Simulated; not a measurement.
## A vibration from a frozen displacement in Al2O3

Method: DFT PBEsol, scalar-relativistic, plane waves, PAW. Settings: plane waves to 420 eV, k-mesh 12×12×4 (Γ-centred), Gaussian smearing 0.05 eV. No spin polarisation. Energies are free energies at this smearing, counted from the undisturbed cell; pressure is positive in compression.

Zero of the scan (relaxed at this level; this form isn't the usual structure):

```yaml
crystal:
  lattice:
    - [2.86231, 0.00000, 0.00000]
    - [-1.43115, 2.47883, 0.00000]
    - [0.00000, 0.00000, 9.31962]
  atoms:
    - { symbol: Al, position: [0.00000, 0.00000, 0.14876] }
    - { symbol: Al, position: [0.00000, 0.00000, 0.85124] }
    - { symbol: O, position: [0.33333, 0.66667, 0.22158] }
    - { symbol: O, position: [0.66667, 0.33333, 0.00000] }
    - { symbol: O, position: [0.33333, 0.66667, 0.77842] }
```

The cell holds layers and no dispersion correction was added, so their binding is poorly described.

Every O atom is moved by x along the Cartesian unit vector (0.000, 0.000, 1.000); the cell and all other atoms stay fixed. The cell's volume is 66.12 Å³; the moved atoms weigh 47.997 u together and the others 53.963 u. Some rows repeat others by symmetry and weren't run.

| x (Å) | ΔE (meV/cell) | total force on the moved atoms along the move (eV/Å) | pressure (GPa) |
| --- | --- | --- | --- |
| -0.3000 | 1609.59 | 10.1719 | 4.0890 |
| -0.2625 | 1246.95 | 9.1468 | 3.1403 |
| -0.2250 | 924.99 | 8.0081 | 2.3152 |
| -0.1875 | 647.39 | 6.7850 | 1.6119 |
| -0.1500 | 416.90 | 5.4984 | 1.0315 |
| -0.1125 | 235.61 | 4.1635 | 0.5764 |
| -0.0750 | 105.06 | 2.7943 | 0.2490 |
| -0.0375 | 26.32 | 1.4027 | 0.0519 |
| 0.0000 | 0.00 | 0.0000 | -0.0138 |
| 0.0375 | 26.32 | -1.4027 | 0.0519 |
| 0.0750 | 105.06 | -2.7943 | 0.2490 |
| 0.1125 | 235.61 | -4.1635 | 0.5764 |
| 0.1500 | 416.90 | -5.4984 | 1.0315 |
| 0.1875 | 647.39 | -6.7850 | 1.6119 |
| 0.2250 | 924.99 | -8.0081 | 2.3152 |
| 0.2625 | 1246.95 | -9.1468 | 3.1403 |
| 0.3000 | 1609.59 | -10.1719 | 4.0890 |

**Question.** What frequency belongs to this motion?

**Answer.** The force constant is k = −dF/dx = 37.405 eV/Å², from the parabola through x = -0.0375, 0 and 0.0375. In every cell the moved atoms swing against the rest, so the mass is μ = m₁m₂/(m₁ + m₂) = 25.403 u, and ν̃ = 521.5 cm⁻¹ × √(|k|/μ) = 633 cm⁻¹. To first order in x, and within 1 %, the force on every atom lies along the move and, within each of the two groups, in proportion to the atom's mass, so this is itself a mode at the zone centre of this cell, taken without macroscopic field (the transverse frequency in a polar insulator).

**Question.** How far does the harmonic law reach?

**Answer.** At x = -0.300 Å, kx²/2 = 1683.24 meV against the computed 1609.59 meV (-4.4 %): the well is still close to harmonic there.

**Question.** The pressure changes with x². What does that say about the frequency under compression?

**Answer.** With E = k(V)x²/2, k ∝ V^(−2γ) and x scaling with the cell as V^(1/3), P − P0 = −∂E/∂V = (2γ − 2/3) ΔE/V. At x = 0.0750 Å, V(P − P0) = 66.12 × 0.26286 / 160.2 eV = 108.49 meV and ΔE = 105.06 meV, so γ = 1/3 + V(P − P0)/(2ΔE) = 0.85. This is the Grüneisen parameter of the motion under uniform scaling of the cell: shrinking the cell evenly by 1 % in volume raises the frequency by about 0.85 %.

Cost: 9 runs of about 1.2 core-minutes in all, on Intel Xeon Platinum 8259CL (Skylake/Cascade Lake) (shared hosts).